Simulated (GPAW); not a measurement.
Write an ASE script for GPAW 26.7.0 that does the following.

| Quantity | Value |
| --- | --- |
| Task | single point |
| Functional | PBE |
| Potentials or basis | GPAW PAW data sets (gpaw-data 1.2.1) |
| Cutoff | 600 eV |
| Basis | pw |
| k mesh | 8 × 8 × 8 |
| Occupations | gaussian, width 0.029 eV |
| Spin | no spin polarisation |
| Maxiter | 150 |

The structure of HgS lies in POSCAR:

```
HgS
1.0
    0.0000000000      2.9258500000      2.9258500000
    2.9258500000      0.0000000000      2.9258500000
    2.9258500000      2.9258500000      0.0000000000
Hg S
1 1
Direct
    0.0000000000      0.0000000000      0.0000000000
    0.7500000000      0.7500000000      0.7500000000
```

Measurements of this composition are mostly on another form, of space group No. 152.

One way to write it, as run:

run.py

```python
from ase.dft.bandgap import bandgap
from ase.io import read, write
from ase.units import GPa
from gpaw import GPAW, PW

atoms = read('POSCAR')

calc = GPAW(mode=PW(600),
            xc='PBE',
            kpts={'size': (8, 8, 8), 'gamma': True},
            occupations={'name': 'methfessel-paxton', 'order': 0, 'width': 0.028999999999999998},
            nbands=18,
            convergence={'density': 1e-05, 'energy': 1e-05},
            maxiter=150,
            txt='gpaw.txt')
atoms.calc = calc
energy = atoms.get_potential_energy()
forces = atoms.get_forces()
stress = atoms.get_stress()
calc.write('gs.gpw')
write('result.traj', atoms)
print(f'Energy: {energy:.6f} eV')
print('Forces (eV/A):')
print(forces.round(4))
print('Stress (GPa):', (stress / GPa).round(3))
print('Fermi level:', round(calc.get_fermi_level(), 4), 'eV')
print(f'Gap: {bandgap(calc)[0]:.4f} eV, direct: {bandgap(calc, direct=True)[0]:.4f} eV')
```

Potentials or basis: GPAW PAW data sets (gpaw-data 1.2.1), pw.

Command:

```console
$ OMP_NUM_THREADS=1 python run.py
```

Results of the run:

```
Pressure               : 4.8 GPa
Band gap on the k mesh : none (metal or under the smearing width)
```

It took 14 s on 1 thread of Arm Neoverse V2, with other jobs on the host, peak memory 0.16 GiB.
